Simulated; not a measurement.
# Si (P6_3/mmc): settings compared, part 2 of 2

The steps go on from the part before.

### Step 3. Band structure, r2SCANh

Input file input:

```
crystal:
  lattice:
    - [3.8313174605, 0.0, 0.0]
    - [-1.9156587303, 3.3180182508, 0.0]
    - [0.0, 0.0, 6.3326220002]
  atoms:
    - { symbol: Si, position: [0.6666666667, 0.3333333333, 0.9369905] }
    - { symbol: Si, position: [0.3333333333, 0.6666666667, 0.4369905] }
    - { symbol: Si, position: [0.6666666667, 0.3333333333, 0.5630095] }
    - { symbol: Si, position: [0.3333333333, 0.6666666667, 0.0630095] }
hamiltonian:
  xc: r2scanh
  pseudopotentials: { kind: paw }
kpoints:
  mp_grid: { grid: [4, 4, 2] }
  band_path:
    path:
      - [[0.0, 0.0, 0.0], [0.5, 0.0, 0.0], [0.3333333333, 0.3333333333, 0.0], [0.0, 0.0, 0.0], [0.0, 0.0, 0.5], [0.5, 0.0, 0.5], [0.3333333333, 0.3333333333, 0.5], [0.0, 0.0, 0.5]]
      - [[0.5, 0.0, 0.5], [0.5, 0.0, 0.0]]
      - [[0.3333333333, 0.3333333333, 0.0], [0.3333333333, 0.3333333333, 0.5]]
    npoints: 4
scf:
  occupations: { method: fermi_dirac, width: 0.05 }
  n_extra_bands: 10
output:
  forces: true
  stress: true
  eigenvalues: true
  fatbands: false
```

Potentials or basis: built-in PAW.

Output:

```text
Warning: output.stress: scf.convergence.dr2_threshold = 1e-7 eV (the SCF's general default) is looser than the 4e-10 eV advised for a printed stress (1e-10 eV for each atom of the cell: 4). What an SCF threshold leaves in a stress goes as its square root, and in the free energy as the threshold itself, and one threshold admits the most on a small cell: of the crystals measured, under no hybrid functional and no lock of the moments, on runs that ended without the residual-converged pass, on stresses that held no estimate of that error, the worst erred by over 100 MPa in a component at 1e-7 eV an atom and by under 5 at 1e-10. Set scf.convergence.dr2_threshold to 4e-10 eV or tighter. The threshold is an SCF's pass mark: one that does not reach it within its budget of iterations ends unconverged, or closes short of it on a stop that the run arms, and scf.convergence.dr2_threshold's page says what that costs each kind of run
Warning: output.stress: scf.exx.energy_threshold = 1e-6 eV is looser than the 4e-8 eV advised for a stress under a hybrid functional (1e-8 eV for each atom of the cell: 4). Every SCF of the exchange loop can meet its threshold on dr2 while the loop round them stops early: no threshold on dr2 bounds what that leaves in the stress. Set scf.exx.energy_threshold to 4e-8 eV or tighter. The threshold is the loop's pass mark: a loop that does not reach it within its budget of cycles ends unconverged, and scf.exx.energy_threshold's page has the law
scf.n_extra_bands = 10 over 8 filled bands (N_el = 16.0): the run solves 18 bands
GPUs: using 1 of 1 available (devices: 1).
Engine: dft, x86_64-unknown-linux-gnu
Pseudopotentials: kind: paw
Pseudopotential: Si, paw, valence charge 4, recommended cutoff 500 eV (meta_gga), Si.paw
Functional definition: r2SCANh
  parameter a = 0.1
  parameter k0 = 0.174
  parameter k1 = 0.065
  parameter a1 = 4.9479
  exchange = (1 - a)*r2scan_x(k0 = k0, k1 = k1, a1 = a1) + a*exact_x
  correlation = r2scan_c
device memory: the entry about to start is reckoned to put 1.1 GiB on a device that reports 68.9 GiB free (of which the cap on the GPU budget leaves the run 18.0 GiB)
GPU FFT provider: cuFFT
GPU libraries: cuBLAS 13.8.2, cuFFT 12.4.0, cuSOLVER 12.3.4
Crystal: 4 atoms, lattice volume = 80.503 Å³
Basis set: ecut = 500 eV, 2033 PW (Γ), exchange–correlation on 120×120×192 points (64 copies of the dense FFT grid, shifted against one another)
Bands: 18, of which v1, the nominal top of the filled ones, is band 8 counted from 1 (7 counted from 0)
Symmetry: 24 space group operations
Space group: P63/mmc (ITA 194), of the structure as read, at distance tolerance 4.3e-5 Å
k-points: 8 of 32
Non-local potential: Si, projectors of the file, l = 0: 2, l = 1: 2, l = 2: 2
PAW form: soft (Blöchl's): semilocal exchange-correlation on the pseudo side does not see the compensation charge
PAW frozen core: Si, regenerated for the run's functional, and the local potential with it (the file was generated under x = pbe(κ = 0.804, μ = 0.2195149727645171), c = pbe(β = 0.06672455060314922))
PAW one-centre angular grid: Si, 302 points (default); XC on 160 Gauss nodes
Initial density: superposition of atomic densities (neutral atoms: chi_scale 0, normalization atom), corrected by the library's trained network
Initial wavefunctions: pseudopotential atomic-orbital guess
GPU buffer pool allocated for 43200 grid points (all kernels)
[... 43 lines left out ...]
NSCF: frozen V_eff on 39 k-points, pencils in batches of 32, up to order 80
hybrid SCF converged: 2 outer / 7 inner (+4 warm-up), last move |dexx| = 3.13e-10 eV, tail = 4.67e-10 eV
Stability not checked: this state was not tested for a lower state beside it, because the functional holds exact exchange (a hybrid, or Hartree-Fock), whose exchange loop this test does not read (fock_operator; see scf.lower_state_search)
Free energy (F): -2555.758437 eV
Frozen-core exchange: fock
Harris-Foulkes:  -2555.758437 eV  (|F-HF|=1.87e-10)
Internal energy: -2555.758433 eV  (E = F + TS)
E sigma→0 (E₀):  -2555.758435 eV
Entropy (-TS):   -0.000005 eV (-0.001 meV/atom)
Fermi energy:    6.659198 eV
--- Per-component energies (eV) ---
  E_band       = 6.445182
  E_kinetic    = 162.374331
  E_local      = -108.584468  (includes V_loc(G=0)·N_el)
  E_nonlocal   = 99.572267
  E_hartree    = 30.829408
  E_xc         = -188.028508
  E_vxc        = -180.575557  (∫ρ·V_xc dr)
  E_exx        = -11.526058  (= α·E_x^exact, valence–valence)
  E_paw        = -2084.380190  (= ΣΔE_a)
  E_vpaw       = -11.471454  (= ΣTr[D̂ρ^β])
  E_aug_tail   = 0.000017  (compensation charges beyond the density's cutoff)
  E_vtau       = 6.523375  (kinetic-family band-sum trace: ∫τ·v_τ [+ j·A + Jᵃ·Aᵃ] dr)
  E_ewald      = -455.656753
  E_core_change = -0.358477  (= ΣΔE_core)
  E_smearing   = -0.000005  (= −TS)
  E_closure    = -0.000001  (closes the sum)
  Σ components = -2555.758437   (vs F -2555.758437, Δ=4.55e-13)
--- Forces (eV/Å), atoms counted from 1 ---
  atom   1  Si    -0.00000000    -0.00000000     0.07525370
  atom   2  Si     0.00000000     0.00000000     0.07525370
  atom   3  Si    -0.00000000    -0.00000000    -0.07525370
  atom   4  Si     0.00000000     0.00000000    -0.07525370
  max |Σ_I F_I| component: 3.70e-17 eV/Å
--- Stress (GPa, compression-positive) ---
        0.522452       0.000000       0.000000
        0.000000       0.522452       0.000000
        0.000000       0.000000      -0.491669
  P = ⅓ Tr σ = 0.1844 GPa (1.844 kbar)
--- Band table (eV; the first three rows and the last of 8) ---
  k-point 0: bands = ["-7.1236", "-4.6330", "-1.6951", "4.4689", "4.4689", "5.7900", "6.1423", "6.1423", "7.9823", "8.8076", "8.8076", "9.2329", "10.7909", "11.1499", "11.1499", "12.9626", "12.9626", "14.4156"]
  k-point 1: bands = ["-6.2642", "-6.2642", "1.5919", "1.5919", "5.1245", "5.1245", "5.1245", "5.1245", "8.7789", "8.7789", "9.8689", "9.8689", "9.8689", "9.8689", "14.2093", "14.2093", "15.2177", "15.2177"]
  k-point 2: bands = ["-6.3463", "-3.8318", "-1.4892", "1.3663", "2.7699", "3.4458", "4.6724", "5.1881", "7.8417", "9.9383", "10.0574", "10.0752", "10.5278", "12.2506", "13.1252", "13.6353", "13.9761", "14.6940"]
  k-point 7: bands = ["-4.1272", "-4.1272", "-1.1065", "-1.1065", "1.9314", "1.9314", "3.6892", "3.6892", "8.6911", "8.6911", "11.0498", "11.0498", "11.5668", "11.5668", "12.4619", "12.4619", "17.4563", "17.4563"]
```

Run time: 13 s. Hardware: 1 × NVIDIA H100 80GB HBM3 with 2 threads of AMD EPYC 7R13 (Zen 3), shared host; peak memory 1.6 GiB.

Results:

```
Free energy             : -2555.7584 eV
Pressure                : 0.2 GPa
Largest force           : 0.075 eV/Å
Band gap on the k mesh  : 1.05 eV, indirect (least direct gap 1.84 eV)
Band gap along the path : 1.05 eV, indirect (least direct gap 1.84 eV)
```

Forces on the atoms (eV/Å):
```
Si   0.000  0.000  0.075
Si   0.000  0.000  0.075
Si   0.000  0.000 -0.075
Si   0.000  0.000 -0.075
```

Levels at the corners of the path, in eV from the valence-band top:
```
point  band 6  band 7  band 8  band 9  band 10  band 11
    Γ   -0.35    0.00    0.00    1.84     2.67     2.67
    M   -3.35   -3.19   -1.58    1.05     3.15     3.72
    K   -3.87   -3.87   -3.63    1.42     6.29     6.42
    Γ   -0.35    0.00    0.00    1.84     2.67     2.67
    A   -1.02   -1.02   -1.02    2.64     2.64     3.73
    L   -2.65   -2.65   -2.65    1.60     1.60     2.36
    H   -4.86   -2.17   -2.17    2.30     2.30     4.40
    A   -1.02   -1.02   -1.02    2.64     2.64     3.73
    L   -2.65   -2.65   -2.65    1.60     1.60     2.36
    M   -3.35   -3.19   -1.58    1.05     3.15     3.72
    K   -3.87   -3.87   -3.63    1.42     6.29     6.42
    H   -4.86   -2.17   -2.17    2.30     2.30     4.40
```

Caveat: the k mesh is coarse (spacing up to 0.50 Å⁻¹), so the values aren't converged, least of all with exact exchange; the PAW data sets come from PBE, with cores solved anew for the run's functional, which leaves a small shift of forces and pressure; the thresholds are loose for stress.

### Step 4. Band structure, r2SCAN50

input: that of step 3 with these lines changed.

```diff
@@ -11,3 +11,3 @@
 hamiltonian:
-  xc: r2scanh
+  xc: r2scan50
   pseudopotentials: { kind: paw }
@@ -29 +29,5 @@
   fatbands: false
+  write_density: true
+  write_potential: true
+  elf: true
+  volumetric_format: npy
```

Run time: 13 s. Hardware: 1 × NVIDIA H100 80GB HBM3 with 2 threads of AMD EPYC 7R13 (Zen 3), shared host; peak memory 1.6 GiB.

Results (log left out):

| Property | Result |
| --- | --- |
| Free energy | -2554.7293 eV |
| Pressure | -1.4 GPa |
| Largest force | 0.085 eV/Å |
| Band gap on the k mesh | 2.97 eV, indirect (least direct gap 3.86 eV) |
| Band gap along the path | 2.97 eV, indirect (least direct gap 3.86 eV) |

Forces in eV/Å, atoms in the order of the input:
```
Si   0.000  0.000  0.085
Si   0.000  0.000  0.085
Si   0.000  0.000 -0.085
Si   0.000  0.000 -0.085
```

Stress tensor (GPa, compression positive):
```
-1.11  0.00  0.00
 0.00 -1.11  0.00
 0.00  0.00 -2.04
```

Levels at the corners of the path, in eV from the valence-band top:
| point | band 4 | band 5 | band 6 | band 7 | band 8 | band 9 | band 10 | band 11 | band 12 | band 13 |
| --- | --- | --- | --- | --- | --- | --- | --- | --- | --- | --- |
| Γ | -1.88 | -1.88 | -0.31 | 0.00 | 0.00 | 3.86 | 4.84 | 4.84 | 5.31 | 6.95 |
| M | -7.37 | -5.70 | -3.78 | -3.45 | -1.78 | 2.97 | 5.29 | 5.76 | 6.10 | 7.82 |
| K | -8.11 | -6.36 | -4.30 | -4.30 | -4.09 | 3.32 | 8.54 | 8.96 | 8.96 | 8.96 |
| Γ | -1.88 | -1.88 | -0.31 | 0.00 | 0.00 | 3.86 | 4.84 | 4.84 | 5.31 | 6.95 |
| A | -5.11 | -1.13 | -1.13 | -1.13 | -1.13 | 4.72 | 4.72 | 5.99 | 5.99 | 5.99 |
| L | -9.00 | -2.97 | -2.97 | -2.92 | -2.92 | 3.55 | 3.55 | 4.38 | 4.38 | 9.08 |
| H | -9.18 | -5.47 | -5.47 | -2.37 | -2.37 | 4.31 | 4.31 | 6.54 | 6.54 | 9.62 |
| A | -5.11 | -1.13 | -1.13 | -1.13 | -1.13 | 4.72 | 4.72 | 5.99 | 5.99 | 5.99 |
| L | -9.00 | -2.97 | -2.97 | -2.92 | -2.92 | 3.55 | 3.55 | 4.38 | 4.38 | 9.08 |
| M | -7.37 | -5.70 | -3.78 | -3.45 | -1.78 | 2.97 | 5.29 | 5.76 | 6.10 | 7.82 |
| K | -8.11 | -6.36 | -4.30 | -4.30 | -4.09 | 3.32 | 8.54 | 8.96 | 8.96 | 8.96 |
| H | -9.18 | -5.47 | -5.47 | -2.37 | -2.37 | 4.31 | 4.31 | 6.54 | 6.54 | 9.62 |

Caveat: the k mesh is coarse (spacing up to 0.50 Å⁻¹), so the values aren't converged, least of all with exact exchange; the PAW data sets come from PBE, with cores solved anew for the run's functional, which leaves a small shift of forces and pressure; the thresholds are loose for stress.

### Step 5. Band structure, HF

input: that of step 4 with these lines changed.

```diff
@@ -11,3 +11,3 @@
 hamiltonian:
-  xc: r2scan50
+  xc: hf
   pseudopotentials: { kind: paw }
@@ -29,5 +29 @@
   fatbands: false
-  write_density: true
-  write_potential: true
-  elf: true
-  volumetric_format: npy
```

It took 12 s on 1 × NVIDIA H100 80GB HBM3 with 2 threads of AMD EPYC 7R13 (Zen 3), shared host; peak memory 1.5 GiB.

Results (log left out):

```
Free energy             : -2494.8787 eV
Pressure                : 4.4 GPa
Largest force           : 0.071 eV/Å
Band gap on the k mesh  : 6.33 eV, indirect (least direct gap 7.42 eV)
Band gap along the path : 6.33 eV, indirect (least direct gap 7.42 eV)
```

Forces in eV/Å, atoms in the order of the input:
```
Si   0.000  0.000  0.071
Si   0.000  0.000  0.071
Si   0.000  0.000 -0.071
Si   0.000  0.000 -0.071
```

Stress tensor (GPa, compression positive):
```
4.63 0.00 0.00
0.00 4.63 0.00
0.00 0.00 4.04
```

Levels at the corners of the path, in eV from the valence-band top:
| point | band 4 | band 5 | band 6 | band 7 | band 8 | band 9 | band 10 | band 11 | band 12 | band 13 |
| --- | --- | --- | --- | --- | --- | --- | --- | --- | --- | --- |
| Γ | -2.06 | -2.06 | -0.34 | 0.00 | 0.00 | 7.42 | 8.44 | 8.44 | 9.01 | 11.08 |
| M | -8.26 | -6.14 | -4.12 | -3.50 | -1.92 | 6.33 | 8.90 | 9.03 | 9.75 | 11.83 |
| K | -9.16 | -6.84 | -4.54 | -4.54 | -4.36 | 6.64 | 11.98 | 12.54 | 12.54 | 13.10 |
| Γ | -2.06 | -2.06 | -0.34 | 0.00 | 0.00 | 7.42 | 8.44 | 8.44 | 9.01 | 11.08 |
| A | -5.55 | -1.20 | -1.20 | -1.20 | -1.20 | 8.33 | 8.33 | 9.66 | 9.66 | 9.66 |
| L | -10.12 | -3.20 | -3.20 | -3.12 | -3.12 | 6.94 | 6.94 | 7.86 | 7.86 | 12.99 |
| H | -10.37 | -5.84 | -5.84 | -2.56 | -2.56 | 7.84 | 7.84 | 10.06 | 10.06 | 13.28 |
| A | -5.55 | -1.20 | -1.20 | -1.20 | -1.20 | 8.33 | 8.33 | 9.66 | 9.66 | 9.66 |
| L | -10.12 | -3.20 | -3.20 | -3.12 | -3.12 | 6.94 | 6.94 | 7.86 | 7.86 | 12.99 |
| M | -8.26 | -6.14 | -4.12 | -3.50 | -1.92 | 6.33 | 8.90 | 9.03 | 9.75 | 11.83 |
| K | -9.16 | -6.84 | -4.54 | -4.54 | -4.36 | 6.64 | 11.98 | 12.54 | 12.54 | 13.10 |
| H | -10.37 | -5.84 | -5.84 | -2.56 | -2.56 | 7.84 | 7.84 | 10.06 | 10.06 | 13.28 |

Caveat: the k mesh is coarse (spacing up to 0.50 Å⁻¹), so the values aren't converged, least of all with exact exchange; the PAW data sets come from PBE, with cores solved anew for the run's functional, which leaves a small shift of forces and pressure; the thresholds are loose for stress.

### Step 6. The runs side by side

```tsv
level	cutoff (eV)	gap on the mesh (eV)	pressure (GPa)	largest force (eV/Å)
r2SCAN0	500	1.76	-0.4	0.08
r2SCANh	500	1.05	0.2	0.08
r2SCAN50	500	2.97	-1.4	0.08
HF	420	6.33	4.4	0.07
```

Alike in all rows: task band structure; potentials or basis built-in PAW; no spin polarisation; cell as given; k mesh 4 × 4 × 2; smearing fermi-dirac 0.05 eV; the mesh is coarse, so values aren't converged.

Caveats: all runs use coarse meshes; the PAW data sets come from PBE, with cores solved anew for the run's functional, which leaves a small shift of forces and pressure; the thresholds are loose for stress.

Total energies depend on the potentials used, so only differences within one code and one set of settings carry meaning.
